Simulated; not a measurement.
**FeSe: computed properties**

Computed with DFT r2SCAN, scalar-relativistic, plane waves, PAW.

Plane waves to 500 eV, a k mesh through Γ of 10×10×8 on the computed 4-atom cell and Gaussian smearing (0.10 eV); collinear spin from starting moments 3.78 3.78 0.24 0.24 μB.

The structure is relaxed at this level of theory with its symmetry kept.

It takes space group P4/nmm (No. 129, tetragonal). Conventional cell: a = 3.947 Å, b = 3.947 Å, c = 5.939 Å, α = 90.00°, β = 90.00°, γ = 90.00°. Fe (site symmetry -4m2) is surrounded by 4 Se at 2.48 Å and 4 Fe at 2.79 Å. Around Se (site symmetry 4mm) lie 4 Fe at 2.48 Å.

```json
{
  "Volume per atom": "23.13 Å³",
  "Formation energy from the elements' standard states (uncorrected)": "-0.243 eV/atom",
  "Generalised Kohn–Sham band gap": "none (metal)",
  "Density of states at the Fermi level": "2.74 states/eV per cell",
  "Löwdin character within 0.5 eV of the Fermi level": "Fe 3d 74 %, Se 4p 21 %",
  "Bader charges (e)": "Fe (2 in the cell) 0.86, Se (2 in the cell) -0.86",
  "Total moment": "7.79 μB per cell",
  "Site moments (μB; atoms counted from 1 over the whole cell)": "Fe (atom 1) 3.44, Fe (atom 2) 3.44, Se (atom 3) 0.21, Se (atom 4) 0.21"
}
```

The state reached may not be the lowest one. The run saw a state lower than the one given here. Moments started parallel, and an antiferromagnetic order may lie lower. The cell holds layers, and where no dispersion correction was added their binding is poorly described.

Only this magnetic start was tried.

Run times: 3 timed runs behind this needed 20 s to 5.5 min of wall time each, on one thread (processor not recorded). The program was a development build.
